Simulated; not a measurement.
# HfSiSe: compression at zero temperature

An exercise on one series of results from a longer session: the logs are not shown, and one member is left open.

Method: DFT PBEsol, scalar-relativistic, plane waves, PAW.

1 further run of the same task is left out (set aside as unsound or not needed).

## The system as given

Symmetry: P4/nmm, No. 129, tetragonal system. The conventional cell has a = 3.573 Å, b = 3.573 Å, c = 8.274 Å, α = 90.00°, β = 90.00°, γ = 90.00°. Hf (site symmetry 4mm) is surrounded by 5 Se at 2.73 to 3.03 Å and 4 Si at 2.77 Å. Si (site symmetry -4m2) is surrounded by 4 Si at 2.53 Å and 4 Hf at 2.77 Å. Se (site symmetry 4mm) is surrounded by 5 Hf at 2.73 to 3.03 Å.

Coordinates:

```cif
data_structure
_symmetry_space_group_name_H-M 'P4/nmm:1'
_symmetry_Int_Tables_number 129
_cell_length_a 3.5727
_cell_length_b 3.5727
_cell_length_c 8.2740
_cell_angle_alpha 90.000
_cell_angle_beta 90.000
_cell_angle_gamma 90.000
_cell_volume 105.61
loop_
_atom_site_label
_atom_site_type_symbol
_atom_site_symmetry_multiplicity
_atom_site_Wyckoff_symbol
_atom_site_fract_x
_atom_site_fract_y
_atom_site_fract_z
_atom_site_occupancy
Hf1 Hf 2 c 0.00000 0.50000 0.25522 1
Si1 Si 2 a 0.00000 0.00000 0.00000 1
Se1 Se 2 c 0.00000 0.50000 0.62088 1
```

It is the result of an earlier relaxation at this level (volume 17.60 Å³/atom; gap on the mesh: none (metal)).

The first run:

The input, input.yaml:

```yaml
crystal:
  lattice:
    - [3.584491435, 0.0, 0.0]
    - [0.0, 3.584491435, 0.0]
    - [0.0, 0.0, 8.3012045872]
  atoms:
    - { symbol: Hf, position: [0.0, 0.5, 0.2552188317] }
    - { symbol: Hf, position: [0.5, 0.0, 0.7447811683] }
    - { symbol: Si, position: [0.0, 0.0, 0.0] }
    - { symbol: Si, position: [0.5, 0.5, 0.0] }
    - { symbol: Se, position: [0.0, 0.5, 0.6208751052] }
    - { symbol: Se, position: [0.5, 0.0, 0.3791248948] }
basis:
  ecutwfc: 420
kpoints:
  mp_grid: { grid: [10, 10, 4] }
hamiltonian:
  xc: pbesol
scf:
  occupations: { method: gaussian, width: 0.1 }
output:
  forces: true
  stress: true
  eigenvalues: true
relax:
  adjacent_minimum: "off"
  f_tol: 0.008
  max_steps: 50
  cell: { stress_tol: 0.08, p_target: -1.0 }
```

Launch:

```console
$ dft run input.yaml --threads 1 --pin off --max-ram 2560MiB --backend cpu --events-out ev --progress --plain --runs-dir out
```

Among the steps run: Target pressure -1 GPa; Relaxing at 1 GPa; Relaxing at 4 GPa; Relaxing at 12 GPa; Relaxing at 25 GPa; Relaxing at 50 GPa; Target pressure 90 GPa.

One of the session's tables, all rows but one given; the rest of the session is left out.

It belongs to the step «Volume, cell and gap against pressure». Lengths are those of the vectors of the cell that was run:

| P (GPa) | V (Å³/atom) | a (Å) | b (Å) | c (Å) | ΔH (eV/atom) |
| --- | --- | --- | --- | --- | --- |
| -1 | 17.76 | 3.580 | 3.580 | 8.314 | -0.110 |
| 0 | 17.60 | 3.573 | 3.573 | 8.274 | 0.000 |
| 1 | 17.46 | 3.565 | 3.565 | 8.243 | 0.109 |
| 4 | ? | ? | ? | ? | ? |
| 12 | 16.24 | 3.490 | 3.490 | 7.999 | 1.264 |
| 25 | 15.24 | 3.419 | 3.419 | 7.820 | 2.539 |
| 50 | 13.90 | 3.313 | 3.313 | 7.597 | 4.804 |
| 90 | 12.51 | 3.197 | 3.197 | 7.344 | 8.088 |

Estimate the missing values for P (GPa) = 4.

Worked estimate for «V (Å³/atom)». A straight line through the neighbours (1, 17.46) and (12, 16.24) gives 17.46 + (16.24 − 17.46) × (4 − 1) / (12 − 1) = 17.13; a parabola fitted to 4 rows on both sides gives 17.10.

**Answer.** V (Å³/atom): 17.07; a (Å): 3.544; b (Å): 3.544; c (Å): 8.157; ΔH (eV/atom): 0.433. In «V (Å³/atom)» the line misses by +0.06 and the parabola by +0.03.

ΔH is E + PV over the energy at zero pressure; a, b and c are the vectors of the computed cell. 

Time and hardware: 7 of the runs behind this (inputs of 6 atoms) took 2 to 3.6 min of wall time each (median 2.4 min), on one thread of Arm Neoverse V1. The hosts were shared, and the program was a development build.
